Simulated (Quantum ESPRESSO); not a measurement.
# SiC (Moissanite 3C) (F-43m) in Quantum ESPRESSO: a series of runs, part 2 of 4

Quantum ESPRESSO 7.5.

## Step 3: Phonons, rev-vdW-DF2

pw.in

```
&CONTROL
  calculation = 'scf'
  prefix = 'pwscf'
  outdir = './tmp'
  pseudo_dir = './pseudo'
  tprnfor = .true.
  tstress = .true.
  disk_io = 'low'
/
&SYSTEM
  ibrav = 0
  nat = 2
  ntyp = 2
  ecutwfc = 82
  nbnd = 9
  input_dft = 'vdw-df2-b86r'
  occupations = 'smearing'
  smearing = 'fd'
  degauss = 0.00367493
/
&ELECTRONS
  conv_thr = 4d-10
  electron_maxstep = 120
  mixing_beta = 0.5
/
ATOMIC_SPECIES
Si    28.0850 Si.upf
C     12.0110 C.upf
CELL_PARAMETERS angstrom
   0.0000000000    2.1790000000    2.1790000000
   2.1790000000    0.0000000000    2.1790000000
   2.1790000000    2.1790000000    0.0000000000
ATOMIC_POSITIONS crystal
Si     0.0000000000    0.0000000000    0.0000000000
C      0.7500000000    0.7500000000    0.7500000000
K_POINTS automatic
6 6 6 1 1 1
```

relax.in

```
&CONTROL
  calculation = 'vc-relax'
  prefix = 'pwscf'
  outdir = './tmp'
  pseudo_dir = './pseudo'
  tprnfor = .true.
  tstress = .true.
  disk_io = 'low'
  nstep = 40
  forc_conv_thr = 0.0001
  etot_conv_thr = 1d-06
/
&SYSTEM
  ibrav = 0
  nat = 2
  ntyp = 2
  ecutwfc = 82
  nbnd = 9
  input_dft = 'vdw-df2-b86r'
  occupations = 'smearing'
  smearing = 'fd'
  degauss = 0.00367493
/
&ELECTRONS
  conv_thr = 4d-10
  electron_maxstep = 120
  mixing_beta = 0.5
/
&IONS
  ion_dynamics = 'bfgs'
/
&CELL
  cell_dynamics = 'bfgs'
  press = 0
  press_conv_thr = 0.2
/
ATOMIC_SPECIES
Si    28.0850 Si.upf
C     12.0110 C.upf
CELL_PARAMETERS angstrom
   0.0000000000    2.1790000000    2.1790000000
   2.1790000000    0.0000000000    2.1790000000
   2.1790000000    2.1790000000    0.0000000000
ATOMIC_POSITIONS crystal
Si     0.0000000000    0.0000000000    0.0000000000
C      0.7500000000    0.7500000000    0.7500000000
K_POINTS automatic
6 6 6 1 1 1
```

scf2.in

```
&CONTROL
  calculation = 'scf'
  prefix = 'pwscf'
  outdir = './tmp'
  pseudo_dir = './pseudo'
  tprnfor = .true.
  tstress = .true.
  disk_io = 'low'
/
&SYSTEM
  ibrav = 0
  nat = 2
  ntyp = 2
  ecutwfc = 82
  nbnd = 9
  input_dft = 'vdw-df2-b86r'
  occupations = 'fixed'
/
&ELECTRONS
  conv_thr = 1d-13
  electron_maxstep = 120
  mixing_beta = 0.5
  startingpot = 'file'
  startingwfc = 'file'
/
ATOMIC_SPECIES
Si    28.0850 Si.upf
C     12.0110 C.upf
CELL_PARAMETERS angstrom
   0.0000000000    2.1894714034    2.1894714034
   2.1894714034    0.0000000000    2.1894714034
   2.1894714034    2.1894714034    0.0000000000
ATOMIC_POSITIONS crystal
Si     0.0000000000    0.0000000000    0.0000000000
C      0.7500000000    0.7500000000    0.7500000000
K_POINTS automatic
6 6 6 1 1 1
```

ph.in

```
phonons of SiC
&INPUTPH
  prefix = 'pwscf'
  outdir = './tmp'
  tr2_ph = 1d-16
  fildyn = 'dyn'
  niter_ph = 60
  alpha_mix(1) = 0.7
  epsil = .true.
/
0.0000000000 0.0000000000 0.0000000000
```

dynmat.in

```
&INPUT
  fildyn = 'dyn'
  asr = 'crystal'
  lperm = .true.
  filout = 'dynmat.disp'
  fileig = 'dynmat.eig'
/
```

dynmat_lo.in

```
&INPUT
  fildyn = 'dyn'
  asr = 'crystal'
  filout = 'dynmat_lo.disp'
  fileig = 'dynmat_lo.eig'
  q(1) = 0
  q(2) = 0
  q(3) = 1
/
```

Potentials or basis: PseudoDojo 0.4.1 SR PBE standard.

Command:

```
> OMP_NUM_THREADS=1 pw.x -in pw.in > pw.out
> OMP_NUM_THREADS=1 pw.x -in relax.in > relax.out
> OMP_NUM_THREADS=1 pw.x -in scf2.in > scf2.out
> OMP_NUM_THREADS=1 ph.x -in ph.in > ph.out
> OMP_NUM_THREADS=1 dynmat.x -in dynmat.in > dynmat.out
> OMP_NUM_THREADS=1 dynmat.x -in dynmat_lo.in > dynmat_lo.out
```

pw.out:

```text
This program is part of the open-source Quantum ESPRESSO suite
     for quantum simulation of materials; please cite
         "P. Giannozzi et al., J. Phys.:Condens. Matter 21 395502 (2009);
         "P. Giannozzi et al., J. Phys.:Condens. Matter 29 465901 (2017);
         "P. Giannozzi et al., J. Chem. Phys. 152 154105 (2020);
     in publications or presentations arising from this work. More details at

     IMPORTANT: XC functional enforced from input :
     Exchange-correlation= VDW-DF2-B86R
                           (   1   4  26   0   2   0   0)
     Any further DFT definition will be discarded
     Please, verify this is what you really want

     Message from routine setup:
     using ibrav=0 with symmetry is DISCOURAGED, use correct ibrav instead

     G-vector sticks info
     --------------------
     sticks:   dense  smooth     PW     G-vecs:    dense   smooth      PW
     Sum         769     769    241                14067    14067    2421

     Using Slab Decomposition

     bravais-lattice index     =            0
     lattice parameter (alat)  =       5.8233  a.u.
     unit-cell volume          =     139.6363 (a.u.)^3
     number of atoms/cell      =            2
     number of atomic types    =            2
     number of electrons       =         8.00
     number of Kohn-Sham states=            9
     kinetic-energy cutoff     =      82.0000  Ry
[... 118 lines left out ...]
     %  * Unscreened and range-separated hybrid vdW-DF2-b86r functionals    %
     %    DOI: 10.1063/1.4986522 and DOI: 10.1103/PhysRevX.12.041003        %
     %    use with input_dft = 'vdW-DF2-br0' and 'vdW-DF2-ahbr'             %
     %                                                                      %
     %%%%%%%%%%%%%%%%%%%%%%%%%%%%%%%%%%%%%%%%%%%%%%%%%%%%%%%%%%%%%%%%%%%%%%%%

     Starting wfcs are    8 randomized atomic wfcs +    1 random wfcs

     Self-consistent Calculation

     iteration #  1     ecut=    82.00 Ry     beta= 0.50
     Davidson diagonalization with overlap
     ethr =  1.00E-02,  avg # of iterations =  5.9

     total energy              =     -20.47005267 Ry
     estimated scf accuracy    <       0.45262492 Ry
[... 50 lines left out ...]
     iteration #  9     ecut=    82.00 Ry     beta= 0.50
     Davidson diagonalization with overlap
     ethr =  6.82E-12,  avg # of iterations =  3.2

     End of self-consistent calculation

          k = 0.0589 0.0589 0.0589 (  1777 PWs)   bands (ev):

    -5.7759   8.7568   9.3864   9.3864  15.9751  16.9792  17.0101  17.0101
    23.2978
[... 73 lines left out ...]
    -1.1417   2.0634   5.8211   6.4052  11.3442  14.3191  23.0366  23.0484
    23.9776

          k =-0.5303 0.1768-0.0589 (  1744 PWs)   bands (ev):

    -2.1503   3.1800   5.5673   6.5745  13.0996  16.1773  19.8068  21.8290
    23.3947

          k =-0.4125 0.0589 0.0589 (  1747 PWs)   bands (ev):
[... 51 lines left out ...]
    -2.0257   1.4828   6.4015   7.9733  14.6587  17.2316  18.0629  20.6746
    24.1806

     the Fermi energy is    10.3645 ev

!    total energy              =     -20.58261411 Ry
     estimated scf accuracy    <          2.0E-10 Ry
     smearing contrib. (-TS)   =      -0.00000000 Ry
     internal energy E=F+TS    =     -20.58261411 Ry

     The total energy is F=E-TS. E is the sum of the following terms:
     one-electron contribution =       5.60956213 Ry
     hartree contribution      =       2.34175612 Ry
     xc contribution           =      -7.60271059 Ry
     ewald contribution        =     -20.93122177 Ry

     convergence has been achieved in   9 iterations

     Forces acting on atoms (cartesian axes, Ry/au):

     atom    1 type  1   force =    -0.00000000    0.00000000    0.00000000
     atom    2 type  2   force =     0.00000000   -0.00000000   -0.00000000

     Total force =     0.000000     Total SCF correction =     0.000000

     Computing stress (Cartesian axis) and pressure

          total   stress  (Ry/bohr**3)                   (kbar)     P=       31.59
   0.00021472  -0.00000000  -0.00000000           31.59       -0.00       -0.00
  -0.00000000   0.00021472   0.00000000           -0.00       31.59        0.00
  -0.00000000   0.00000000   0.00021472           -0.00        0.00       31.59

=------------------------------------------------------------------------------=
   JOB DONE.
=------------------------------------------------------------------------------=
```

scf2.out:

```text
This program is part of the open-source Quantum ESPRESSO suite
     for quantum simulation of materials; please cite
         "P. Giannozzi et al., J. Phys.:Condens. Matter 21 395502 (2009);
         "P. Giannozzi et al., J. Phys.:Condens. Matter 29 465901 (2017);
         "P. Giannozzi et al., J. Chem. Phys. 152 154105 (2020);
[... 328 lines left out ...]
   0.00000000   0.00000094   0.00000000            0.00        0.14        0.00
   0.00000000   0.00000000   0.00000094            0.00        0.00        0.14

=------------------------------------------------------------------------------=
   JOB DONE.
=------------------------------------------------------------------------------=
```

Run time: 6 min. Hardware: 1 thread of Arm Neoverse V2, shared host; peak memory 0.13 GiB.

What came out:

```
Free energy                                             : -280.0438 eV
Relaxed volume                                          : 10.50 Å³/atom
Relaxed cell                                            : a = 3.096 Å, b = 3.096 Å, c = 3.096 Å, α = 60.00°, β = 60.00°, γ = 60.00°
Space group after relaxing (to 0.05 Å)                  : F-43m (No. 216)
Pressure after relaxing                                 : 0.0 GPa
Electronic dielectric tensor (diagonal)                 : 6.94
Born charges (mean of the diagonal)                     : Si +2.70; C -2.70 e
Highest phonon frequency at Γ, LO-TO splitting left out : 779 cm⁻¹
Static dielectric tensor (diagonal)                     : 10.28
```

Step by step:
| step | energy change (eV) | largest force (eV/Å) | pressure (GPa) | volume (Å³) |
| --- | --- | --- | --- | --- |
| 1 | 0.0000 | 0.0000 | 3.16 | 20.69 |
| 2 | -0.0029 | 0.0000 | -0.36 | 21.03 |
| 3 | -0.0029 | 0.0000 | -0.01 | 20.99 |
| 4 | -0.0029 | 0.0000 | 0.00 | 20.99 |

Final structure:
```xyz
2
Lattice="0.0000 2.1895 2.1895 2.1895 0.0000 2.1895 2.1895 2.1895 0.0000" Properties=species:S:1:pos:R:3 pbc="T T T"
Si    0.0000    0.0000    0.0000
C     3.2842    3.2842    3.2842
```

Phonon frequencies in cm⁻¹ (negative: imaginary):
| q point | frequencies |
| --- | --- |
| (0.000, 0.000, 0.000) | 12 12 12 779 779 779 |

Electronic dielectric tensor:
```
6.94 0.00 0.00
0.00 6.94 0.00
0.00 0.00 6.94
```

Born effective charge tensors (e):
atom 1, Si
```
2.70 0.00 0.00
0.00 2.70 0.00
0.00 0.00 2.70
```
atom 2, C
```
-2.70  0.00  0.00
 0.00 -2.70  0.00
 0.00  0.00 -2.70
```

Optical modes at Γ, degenerate ones joined, polar ones without the macroscopic field:
```
cm⁻¹  components  symmetry     active in  IR intensity, summed ((D/Å)²/amu)
 778           3        T2  IR and Raman                              59.87
```

Zone-centre frequencies without and with the macroscopic field along z (cm⁻¹):
|  | optical modes in rising order |
| --- | --- |
| without | 778 778 778 |
| with the field | 778 778 948 |

Static dielectric tensor, electrons and zone-centre modes:
```
10.28  0.00  0.00
 0.00 10.28  0.00
 0.00  0.00 10.28
```

Caveat: the potentials were made for another functional, which shifts forces and pressure.

## Step 4: Phonons, rev-vdW-DF2

pw.in is that of step 3.

Edit scf2.in of step 3 so:

```diff
@@ -29,5 +29,5 @@
 CELL_PARAMETERS angstrom
-   0.0000000000    2.1894714034    2.1894714034
-   2.1894714034    0.0000000000    2.1894714034
-   2.1894714034    2.1894714034    0.0000000000
+   0.0000000000    2.1790000000    2.1790000000
+   2.1790000000    0.0000000000    2.1790000000
+   2.1790000000    2.1790000000    0.0000000000
 ATOMIC_POSITIONS crystal
```

ph.in is that of step 3.

dynmat.in is that of step 3.

dynmat_lo.in is that of step 3.

Potentials or basis: PseudoDojo 0.4.1 SR PBE standard.

Command:

```
> OMP_NUM_THREADS=1 pw.x -in pw.in > pw.out
> OMP_NUM_THREADS=1 pw.x -in scf2.in > scf2.out
> OMP_NUM_THREADS=1 ph.x -in ph.in > ph.out
> OMP_NUM_THREADS=1 dynmat.x -in dynmat.in > dynmat.out
> OMP_NUM_THREADS=1 dynmat.x -in dynmat_lo.in > dynmat_lo.out
```

pw.out:

```text
This program is part of the open-source Quantum ESPRESSO suite
     for quantum simulation of materials; please cite
         "P. Giannozzi et al., J. Phys.:Condens. Matter 21 395502 (2009);
         "P. Giannozzi et al., J. Phys.:Condens. Matter 29 465901 (2017);
         "P. Giannozzi et al., J. Chem. Phys. 152 154105 (2020);
     in publications or presentations arising from this work. More details at

     IMPORTANT: XC functional enforced from input :
     Exchange-correlation= VDW-DF2-B86R
                           (   1   4  26   0   2   0   0)
     Any further DFT definition will be discarded
     Please, verify this is what you really want

     Message from routine setup:
     using ibrav=0 with symmetry is DISCOURAGED, use correct ibrav instead

     G-vector sticks info
     --------------------
     sticks:   dense  smooth     PW     G-vecs:    dense   smooth      PW
     Sum         769     769    241                14067    14067    2421

     Using Slab Decomposition

     bravais-lattice index     =            0
     lattice parameter (alat)  =       5.8233  a.u.
     unit-cell volume          =     139.6363 (a.u.)^3
     number of atoms/cell      =            2
     number of atomic types    =            2
     number of electrons       =         8.00
     number of Kohn-Sham states=            9
     kinetic-energy cutoff     =      82.0000  Ry
[... 118 lines left out ...]
     %  * Unscreened and range-separated hybrid vdW-DF2-b86r functionals    %
     %    DOI: 10.1063/1.4986522 and DOI: 10.1103/PhysRevX.12.041003        %
     %    use with input_dft = 'vdW-DF2-br0' and 'vdW-DF2-ahbr'             %
     %                                                                      %
     %%%%%%%%%%%%%%%%%%%%%%%%%%%%%%%%%%%%%%%%%%%%%%%%%%%%%%%%%%%%%%%%%%%%%%%%

     Starting wfcs are    8 randomized atomic wfcs +    1 random wfcs

     Self-consistent Calculation

     iteration #  1     ecut=    82.00 Ry     beta= 0.50
     Davidson diagonalization with overlap
     ethr =  1.00E-02,  avg # of iterations =  5.9

     total energy              =     -20.47005267 Ry
     estimated scf accuracy    <       0.45262492 Ry
[... 50 lines left out ...]
     iteration #  9     ecut=    82.00 Ry     beta= 0.50
     Davidson diagonalization with overlap
     ethr =  6.82E-12,  avg # of iterations =  3.2

     End of self-consistent calculation

          k = 0.0589 0.0589 0.0589 (  1777 PWs)   bands (ev):

    -5.7759   8.7568   9.3864   9.3864  15.9751  16.9792  17.0101  17.0101
    23.2978
[... 73 lines left out ...]
    -1.1417   2.0634   5.8211   6.4052  11.3442  14.3191  23.0366  23.0484
    23.9776

          k =-0.5303 0.1768-0.0589 (  1744 PWs)   bands (ev):

    -2.1503   3.1800   5.5673   6.5745  13.0996  16.1773  19.8068  21.8290
    23.3947

          k =-0.4125 0.0589 0.0589 (  1747 PWs)   bands (ev):
[... 51 lines left out ...]
    -2.0257   1.4828   6.4015   7.9733  14.6587  17.2316  18.0629  20.6746
    24.1806

     the Fermi energy is    10.3645 ev

!    total energy              =     -20.58261411 Ry
     estimated scf accuracy    <          2.0E-10 Ry
     smearing contrib. (-TS)   =      -0.00000000 Ry
     internal energy E=F+TS    =     -20.58261411 Ry

     The total energy is F=E-TS. E is the sum of the following terms:
     one-electron contribution =       5.60956213 Ry
     hartree contribution      =       2.34175612 Ry
     xc contribution           =      -7.60271059 Ry
     ewald contribution        =     -20.93122177 Ry

     convergence has been achieved in   9 iterations

     Forces acting on atoms (cartesian axes, Ry/au):

     atom    1 type  1   force =    -0.00000000    0.00000000    0.00000000
     atom    2 type  2   force =     0.00000000   -0.00000000   -0.00000000

     Total force =     0.000000     Total SCF correction =     0.000000

     Computing stress (Cartesian axis) and pressure

          total   stress  (Ry/bohr**3)                   (kbar)     P=       31.59
   0.00021472  -0.00000000  -0.00000000           31.59       -0.00       -0.00
  -0.00000000   0.00021472   0.00000000           -0.00       31.59        0.00
  -0.00000000   0.00000000   0.00021472           -0.00        0.00       31.59

=------------------------------------------------------------------------------=
   JOB DONE.
=------------------------------------------------------------------------------=
```

scf2.out:

```text
This program is part of the open-source Quantum ESPRESSO suite
     for quantum simulation of materials; please cite
         "P. Giannozzi et al., J. Phys.:Condens. Matter 21 395502 (2009);
         "P. Giannozzi et al., J. Phys.:Condens. Matter 29 465901 (2017);
         "P. Giannozzi et al., J. Chem. Phys. 152 154105 (2020);
[... 342 lines left out ...]
  -0.00000000   0.00021476   0.00000000           -0.00       31.59        0.00
   0.00000000   0.00000000   0.00021476            0.00        0.00       31.59

=------------------------------------------------------------------------------=
   JOB DONE.
=------------------------------------------------------------------------------=
```

ph.out:

```text
This program is part of the open-source Quantum ESPRESSO suite
     for quantum simulation of materials; please cite
         "P. Giannozzi et al., J. Phys.:Condens. Matter 21 395502 (2009);
         "P. Giannozzi et al., J. Phys.:Condens. Matter 29 465901 (2017);
         "P. Giannozzi et al., J. Chem. Phys. 152 154105 (2020);
     in publications or presentations arising from this work. More details at

[... 325 lines left out ...]

     INITIALIZATION:

     DIELECTRIC CONSTANT AND EFFECTIVE CHARGES:

     DYNAMICAL MATRIX:

      Additional routines

=------------------------------------------------------------------------------=
   JOB DONE.
=------------------------------------------------------------------------------=
```

Wall time 4.6 min (1 thread of Arm Neoverse V2, shared host); peak memory 0.13 GiB.

Results:

| Quantity | Value |
| --- | --- |
| Free energy | -280.0407 eV |
| Pressure after relaxing | 3.2 GPa |
| Electronic dielectric tensor (diagonal) | 6.90 |
| Born charges (mean of the diagonal) | Si +2.71; C -2.71 e |
| Highest phonon frequency at Γ, LO-TO splitting left out | 791 cm⁻¹ |
| Static dielectric tensor (diagonal) | 10.21 |

Phonon frequencies in cm⁻¹ (negative: imaginary):
| q point | frequencies |
| --- | --- |
| (0.000, 0.000, 0.000) | 12 12 12 791 791 791 |

Electronic dielectric tensor:
```
6.90 0.00 0.00
0.00 6.90 0.00
0.00 0.00 6.90
```

Born effective charge tensors (e):
atom 1, Si
```
2.71 0.00 0.00
0.00 2.71 0.00
0.00 0.00 2.71
```
atom 2, C
```
-2.71  0.00  0.00
 0.00 -2.71  0.00
 0.00  0.00 -2.71
```

Optical modes at Γ, degenerate ones joined, polar ones without the macroscopic field:
```
cm⁻¹  components  symmetry     active in  IR intensity, summed ((D/Å)²/amu)
 791           3        T2  IR and Raman                              60.33
```

Zone-centre frequencies without and with the macroscopic field along z (cm⁻¹):
|  | optical modes in rising order |
| --- | --- |
| without | 791 791 791 |
| with the field | 791 791 963 |

Static dielectric tensor, electrons and zone-centre modes:
```
10.21  0.00  0.00
 0.00 10.21  0.00
 0.00  0.00 10.21
```

Caveat: the potentials were made for another functional, which shifts forces and pressure; the cell is more than 3 GPa from zero pressure, which shifts response properties.

(Continued in part 3 of 4.)
